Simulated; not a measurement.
## Sn4TeSe3, space group Pm: a dry run that shows the plan, step by step

Computed with the program's Python interface.

The cells in order, each with its output:

```python
import dft
```

```python
crystal = (
    dft.Lattice.of((4.71749, 0.0, 0.0), (0.0, 4.261608, 0.0), (-0.100227, 0.0, 11.976339))
    .atom("Sn", (0.587351, 0.5, 0.379353))
    .atom("Sn", (0.885558, 0.5, 0.87723))
    .atom("Sn", (0.383382, 0.0, 0.623362))
    .atom("Sn", (0.122424, 0.0, 0.112744))
    .atom("Te", (0.019487, 0.0, 0.356887))
    .atom("Se", (0.505365, 0.5, 0.148307))
    .atom("Se", (0.997512, 0.5, 0.650631))
    .atom("Se", (0.498921, 0.0, 0.851485))
)
```

```python
base = (
    crystal.calculation()
    .functional("PBE")
    .basis(470)
    .kpoints(4, 5, 2)
    .occupations("fixed")
)
session = base.session()
print("features:", ", ".join(session.active_features))
print("SCF threshold (eV):", session.dr2_threshold)
planned = session.plan(dry_run=True)
told = planned.describe()
for name in ("ecut_ev", "ecutrho_ev", "n_bands", "nominal_top_band", "n_pw_range", "fft_dense", "fft_smooth", "n_sym_ops", "cell_volume_ang3"):
    print(f"{name:18s} {told[name]}")
print("irreducible k-points and weights")
for k, weight in zip(told.kpoints_frac, told.kweights):
    print(f"  {k[0]:8.4f} {k[1]:8.4f} {k[2]:8.4f}  {weight:.5f}")
```

    features: AnyPaw, Paw, PbeFamilyXc, StepOccupations
    SCF threshold (eV): 1e-07
    ecut_ev            470.0
    ecutrho_ev         1880.0
    n_bands            72
    nominal_top_band   60
    n_pw_range         [5558, 5610]
    fft_dense          [36, 32, 90]
    fft_smooth         [36, 30, 90]
    n_sym_ops          2
    cell_volume_ang3   240.7734345396349
    irreducible k-points and weights
        0.0000   0.0000   0.0000  0.02500
        0.0000   0.0000  -0.5000  0.02500
        0.0000   0.2000   0.0000  0.05000
        0.0000   0.2000  -0.5000  0.05000
        0.0000   0.4000   0.0000  0.05000
        0.0000   0.4000  -0.5000  0.05000
        0.2500   0.0000   0.0000  0.05000
        0.2500   0.0000  -0.5000  0.05000
        0.2500   0.2000   0.0000  0.10000
        0.2500   0.2000  -0.5000  0.10000
        0.2500   0.4000   0.0000  0.10000
        0.2500   0.4000  -0.5000  0.10000
       -0.5000   0.0000   0.0000  0.02500
       -0.5000   0.0000  -0.5000  0.02500
       -0.5000   0.2000   0.0000  0.05000
       -0.5000   0.2000  -0.5000  0.05000
       -0.5000   0.4000   0.0000  0.05000
       -0.5000   0.4000  -0.5000  0.05000

The structure comes from a database and needn't be a stable phase.

The run behind this (8 atoms in its input) took 0.8 s of wall time on one thread of Arm Neoverse V1. The host was shared, and the program was a development build.
